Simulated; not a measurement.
The system is BaSi2.

```
Ba Si
1.0
     4.06203    0.00000    0.00000
    -2.03101    3.51782    0.00000
     0.00000    0.00000    5.40911
Ba Si
1 2
Direct
  0.00000 0.00000 0.00000
  0.33333 0.66667 0.43576
  0.66667 0.33333 0.56424
```

The cell is a database's computed one.

* Program: an electronic-structure code
* Task: relaxation of cell and atoms
* Functional: PBEsol
* Potentials or basis: built-in PAW
* Cutoff: 420 eV (not typed: the program's choice for these potentials)
* k mesh: 8 × 8 × 5
* Occupations: fermi-dirac, width 0.05 eV
* Spin: no spin polarisation

At the start: volume 25.76 Å³/atom.

Question: Where does the relaxation end?

Answer: It ends after 6 steps and the volume is 24.55 Å³/atom (-4.7 %); space group P-3m1 (No. 164, to 0.05 Å).

Step by step:
```csv
step,energy change (eV),largest force (eV/Å),volume (Å³)
1,0.0000,0.0722,77.29
2,-0.0284,0.1543,73.58
3,-0.0314,0.0694,73.96
4,-0.0324,0.0181,73.78
5,-0.0325,0.0017,73.65
6,-0.0323,0.0017,73.65
```

Final structure:
```
CELL_PARAMETERS angstrom
4.03173 0.00000 0.00000
-2.01586 3.49158 0.00000
0.00000 0.00000 5.23160
ATOMIC_POSITIONS crystal
Ba 0.00000 0.00000 0.00000
Si 0.33333 0.66667 0.43596
Si 0.66667 0.33333 0.56404
```

Caveat: the plane-wave basis is chosen anew once the cell has moved, so the energies of steps on either side of that aren't comparable; the PAW data sets come from PBE, with cores solved anew for the run's functional, which leaves a small shift of forces and pressure.

Time and hardware: the PBEsol cell relaxation behind this (3 atoms in its input) needed 3.8 s on 2 threads of Intel Xeon 6975P-C (Granite Rapids), with a peak memory of 0.41 GiB. The command was `dft run input.yaml --threads 2 --pin off --max-ram 5632MiB --backend cpu --events-out ev --progress --plain --runs-dir out`. The host was shared with other jobs. The program was a development build.
